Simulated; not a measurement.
A plane-wave DFT run (scalar-relativistic PAW potentials unless the input names others): input and command.

```yaml
crystal:
  lattice:
    - [-7.792150286, 0.0, 5.5019999376]
    - [7.792150286, 0.0, 5.5019999376]
    - [0.0, 7.792150286, -5.5019999376]
  atoms:
    - { symbol: Al, position: [0.0054066662, 0.749460286, 0.2536763954] }
    - { symbol: Al, position: [0.7505181199, 0.4945870672, 0.7438581575] }
    - { symbol: Al, position: [0.2498817797, 0.505032289, 0.2536422776] }
    - { symbol: Al, position: [0.7494365384, -0.0058766063, 0.2432081233] }
    - { symbol: Al, position: [0.5049617363, 0.7496318091, 0.7543353162] }
    - { symbol: Al, position: [-0.0049525597, 0.2502359211, 0.7439133459] }
    - { symbol: Al, position: [0.4945796596, 0.2490092498, 0.2432320828] }
    - { symbol: Al, position: [0.2500558459, 0.0045132786, 0.7542529235] }
    - { symbol: P, position: [0.2499460548, 0.7495799768, -0.0012085957] }
    - { symbol: Ga, position: [-0.0062502224, 0.4934372789, 0.498114279] }
    - { symbol: Ga, position: [0.506133525, 0.5050223142, -0.0012399423] }
    - { symbol: Ga, position: [0.0056100715, 0.0056771176, -0.0012758543] }
    - { symbol: Ga, position: [0.7499240837, 0.7496430756, 0.4987931781] }
    - { symbol: Ga, position: [0.2498800094, 0.2495852116, 0.4987018935] }
    - { symbol: Ga, position: [0.7499421381, 0.2494469765, -0.0013287815] }
    - { symbol: Ga, position: [0.4943500883, -0.0060048098, 0.4992595871] }
    - { symbol: P, position: [0.7537005838, 0.7501417153, 0.2486438131] }
    - { symbol: P, position: [0.5037799531, 0.5002138824, 0.7488655716] }
    - { symbol: P, position: [0.0006041412, 0.5002004236, 0.2519190664] }
    - { symbol: P, position: [0.4875529303, -0.0129138589, 0.2363122981] }
    - { symbol: P, position: [0.2499162419, 0.7494618088, 0.7612182894] }
    - { symbol: P, position: [0.7473432984, 0.2469669296, 0.7454373631] }
    - { symbol: P, position: [0.2506094496, 0.2533364761, 0.2486243973] }
    - { symbol: P, position: [0.0007143579, 0.0034602065, 0.7488415849] }
    - { symbol: P, position: [1.0124220548, 0.7496356965, -0.0012252176] }
    - { symbol: P, position: [0.7462345121, 0.4958158755, 0.4956564019] }
    - { symbol: P, position: [0.2500874338, 0.512061169, -0.0012200255] }
    - { symbol: P, position: [0.7526224745, 0.9988236657, -0.001251693] }
    - { symbol: P, position: [0.4991860335, 0.7489998945, 0.5019315177] }
    - { symbol: P, position: [0.9960808011, 0.2458818647, 0.4956075129] }
    - { symbol: P, position: [0.4992845462, 0.2520231608, -0.00127895] }
    - { symbol: P, position: [0.2493566904, 0.9988729985, 0.5018670721] }
  host:
    lattice:
      - [3.896075143, 0.0, 0.0]
      - [0.0, 3.896075143, 0.0]
      - [0.0, 0.0, 5.5019999376]
    atoms:
      - { symbol: Al, position: [0.5, 0.5, 0.5] }
      - { symbol: Ga, position: [0.0, 0.0, 0.0] }
      - { symbol: P, position: [0.0, 0.5, 0.2511565549] }
      - { symbol: P, position: [0.5, 0.0, 0.7488434451] }
total_charge: 2
basis:
  ecutwfc: 420
  xc_grid: 3
kpoints:
  mp_grid: { grid: [2, 2, 2], shift: [0.5, 0.5, 0.5] }
hamiltonian:
  xc: pbe
scf:
  occupations: { method: gaussian, width: 0.01 }
  mixing: { preconditioner: none }
output:
  forces: true
  eigenvalues: true
```

```bash
dft run input.yaml --threads 4 --pin off --max-ram 10240MiB --backend cpu --events-out ev --progress --plain --runs-dir out
```

Abridged log:
```
Basis set: ecut = 420 eV, 13067 PW (Γ), exchange–correlation on 192×192×192 points (27 copies of the dense FFT grid, shifted against one another)
Bands: 131, of which v1, the nominal top of the filled ones, is band 99 counted from 1 (98 counted from 0)
Symmetry: 1 space group operations
k-points: 4 of 8 (time reversal used)
SCF iter   1: F=—  HF=-43657.198192 eV  |F-HF|=—  |Δ(HF+E_count)|=         —  Δρ=2.30e-2  dr2=4.28e0  ethr=1.77e-3  ⟨swp⟩=8.0  Hψ=2412  notcnv=0  defer=24
SCF iter   2: F=—  HF=-43656.183669 eV  |F-HF|=—  |Δ(HF+E_count)|=    1.01e0  Δρ=6.95e-3  dr2=1.98e0  ethr=1.77e-3  ⟨swp⟩=4.0  Hψ=1047  notcnv=0  defer=111
SCF iter   3: F=—  HF=-43655.662701 eV  |F-HF|=—  |Δ(HF+E_count)|=   5.21e-1  Δρ=4.03e-3  dr2=2.11e-1  ethr=9.99e-4  ⟨swp⟩=4.8  Hψ=1052  notcnv=0  defer=37
automatic band count: iteration 3 solves 114 bands in place of 131: the levels show a gap, and the empty bands left out lie too high to hold charge; the band table lists the bands solved (type scf.n_extra_bands for more)
SCF iter   4: F=—  HF=-43655.613731 eV  |F-HF|=—  |Δ(HF+E_count)|=   4.90e-2  Δρ=1.89e-3  dr2=3.08e-2  ethr=1.06e-4  ⟨swp⟩=4.8  Hψ=804  notcnv=0  defer=37
SCF iter   5: F=—  HF=-43655.610258 eV  |F-HF|=—  |Δ(HF+E_count)|=   3.47e-3  Δρ=3.86e-4  dr2=7.64e-4  ethr=1.56e-5  ⟨swp⟩=4.0  Hψ=939  notcnv=0  defer=43
SCF iter   6: F=—  HF=-43655.613849 eV  |F-HF|=—  |Δ(HF+E_count)|=   3.59e-3  Δρ=1.97e-4  dr2=2.83e-4  ethr=3.86e-7  ⟨swp⟩=3.0  Hψ=903  notcnv=0  defer=43
SCF iter   7: F=—  HF=-43655.615395 eV  |F-HF|=—  |Δ(HF+E_count)|=   1.55e-3  Δρ=1.06e-4  dr2=2.76e-4  ethr=1.43e-7  ⟨swp⟩=2.8  Hψ=888  notcnv=0  defer=43
SCF iter   8: F=—  HF=-43655.615339 eV  |F-HF|=—  |Δ(HF+E_count)|=   5.60e-5  Δρ=3.09e-5  dr2=2.76e-5  ethr=1.39e-7  ⟨swp⟩=3.2  Hψ=948  notcnv=0  defer=43
SCF iter   9: F=—  HF=-43655.615510 eV  |F-HF|=—  |Δ(HF+E_count)|=   1.71e-4  Δρ=7.84e-6  dr2=1.21e-6  ethr=1.39e-8  ⟨swp⟩=2.0  Hψ=747  notcnv=0  defer=43
SCF iter  10: F=—  HF=-43655.615510 eV  |F-HF|=—  |Δ(HF+E_count)|=   2.35e-7  Δρ=4.13e-6  dr2=3.46e-7  ethr=6.11e-10  ⟨swp⟩=3.0  Hψ=733  notcnv=0  defer=43
SCF iter  11: F=-43655.615510 eV  HF=-43655.615510 eV  |F-HF|=1.97e-8  |Δ(HF+E_count)|=   5.34e-8  Δρ=1.81e-6  dr2=3.40e-8  ethr=5.05e-11  ⟨swp⟩=16.0  Hψ=2244  notcnv=0
SCF 1 converged in 11 iterations: F = -43655.615510 eV  dr2 = 3.40e-8
SCF converged after 11 iterations
Free energy (F): -43655.615510 eV
Harris-Foulkes:  -43655.615510 eV  (|F-HF|=1.97e-8)
Internal energy: -43655.615510 eV  (E = F + TS)
E sigma→0 (E₀):  -43655.615510 eV
Fermi energy:    6.028435 eV
--- Forces (eV/Å), atoms counted from 1 ---
  atom   1  Al    -0.00048043     0.00437049     0.00388056
  atom   2  Al    -0.00054592    -0.00522061     0.00119448
  atom   3  Al     0.00109204     0.00449796     0.00213058
  atom   4  Al    -0.00901885    -0.00185748    -0.00337462
  atom   5  Al    -0.00545549     0.00187304    -0.00426094
  atom   6  Al     0.00104283    -0.00706045    -0.00135028
  atom   7  Al     0.00765019     0.00033552    -0.00335495
  atom   8  Al     0.00310135     0.00028103    -0.00521453
  atom   9  P     -0.00410422    -0.00205301     0.00179024
  atom  10  Ga    -0.00093864    -0.00057762     0.00381813
  atom  11  Ga    -0.00030040     0.00053336     0.00144242
  atom  12  Ga     0.00482051     0.00073371     0.00104155
  atom  13  Ga    -0.00022186    -0.00139756     0.00088640
  atom  14  Ga    -0.00349490     0.00006717     0.00108608
  atom  15  Ga    -0.00004788     0.00051158     0.00147547
  atom  16  Ga    -0.00039319     0.00318058     0.00239773
  atom  17  P      0.00607590    -0.00135533    -0.00156416
  atom  18  P      0.00429770     0.00099362     0.00146146
  atom  19  P     -0.00086608     0.00374576    -0.00698547
  atom  20  P      0.00354073     0.01882937    -0.00307229
  atom  21  P      0.00373177    -0.02055922     0.00298803
  atom  22  P     -0.00284973    -0.00047179    -0.00328741
  atom  23  P     -0.00530014    -0.00151092    -0.00237019
  atom  24  P     -0.00214120     0.00257928    -0.00108113
  atom  25  P      0.01487643     0.00049367    -0.00097222
  atom  26  P     -0.00288235     0.00143886    -0.00115327
  atom  27  P     -0.01505563     0.00133628    -0.00151381
  atom  28  P      0.00094030    -0.00035599     0.00549573
  atom  29  P     -0.00122693    -0.00448023     0.00206101
  atom  30  P      0.00071258     0.00360666    -0.00096247
  atom  31  P      0.00326233     0.00163074     0.00693091
  atom  32  P      0.00017621    -0.00413844     0.00043908
```

Apart from outputs, empty bands and the relaxation, which only the reference makes, the input differs from a reference run on usual settings in scf.mixing.preconditioner: not typed → "none"; basis.xc_grid: 2 → 3. The reference, at the same geometry, ended its own course with largest force 0.021 eV/Å, gap on the mesh 1.57 eV. This run converged in 11 SCF iterations with an energy at zero smearing within 0.01 meV/atom of the reference's, largest force 0.021 eV/Å, gap on the mesh 1.57 eV.

It took 5.4 s on 4 threads of AMD EPYC 9R45 96-Core Processor (Zen 5), on a shared host, peak memory 2 GiB.